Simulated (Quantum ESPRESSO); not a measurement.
TiS3 under changes of volume

One of the cells (18.118 Å³/atom); the others are scaled copies at fixed shape and fractional positions:

```
Ti S
1.0
     4.94760    0.00000    0.00000
     0.00000    3.37870    0.00000
    -1.15954    0.00000    8.67071
Ti S
2 6
Direct
  0.71280 0.75000 0.84900
  0.28720 0.25000 0.15100
  0.11170 0.75000 0.32700
  0.88830 0.25000 0.67300
  0.23990 0.75000 0.94860
  0.76010 0.25000 0.05140
  0.53860 0.75000 0.32360
  0.46140 0.25000 0.67640
```

| Item | Value |
| --- | --- |
| Program | Quantum ESPRESSO 7.5 |
| Functional | LDA |
| Potentials or basis | GBRV 1.5 LDA |
| Cutoff | 612 eV |
| Density cutoff | 4898 eV |
| k mesh | 5 × 7 × 3 |
| Occupations | fermi-dirac, width 0.05 eV |
| Spin | no spin polarisation |

```tsv
volume (Å³/atom)	energy over the lowest point (meV/atom)	pressure (GPa)	gap on the mesh (eV)
17.031	?	?	?
17.393	0.00	-1.2	0.15
17.756	5.11	-3.4	0.18
18.118	14.87	-5.3	0.21
18.480	28.80	-7.0	0.23
18.843	46.45	-8.6	0.25
19.205	67.45	-10.0	0.28
```

What does the run at 17.031 Å³/atom give?

Energy over the lowest point 0.05 meV/atom; pressure 1.2 GPa; gap on the mesh 0.12 eV.

Worked out: A Birch-Murnaghan fit of order 3 (a polynomial in V^(-2/3)) to the other rows has its minimum at 17.22 Å³/atom, just outside them, with B0 = V·E''(V) = 115 GPa and B' = 4.3 at fixed shape and positions, which overstates the stiffness. It gives 0.08 meV/atom at 17.031 Å³/atom, against the run's 0.05, and -dE/dV = 1.3 GPa, against 1.2. A straight line through the other rows of the gap, of slope 1.27 eV per unit of ln V, extrapolates to 0.13 eV, against the run's 0.12.

Energies are extrapolated to zero smearing.

Caveats: an odd mesh through Γ misses points on the zone boundary, where band edges often lie.

Timing: 7 timed runs behind this (LDA single point; inputs of 8 atoms) took 78 s to 2.1 min of wall time each (median 86 s), on 2 MPI ranks of Intel Xeon 6975P-C (Granite Rapids). Launch command: `OMP_NUM_THREADS=1 mpirun -n 2 pw.x -nk 2 -in pw.in > pw.out`. The hosts were shared, so the times are rough.
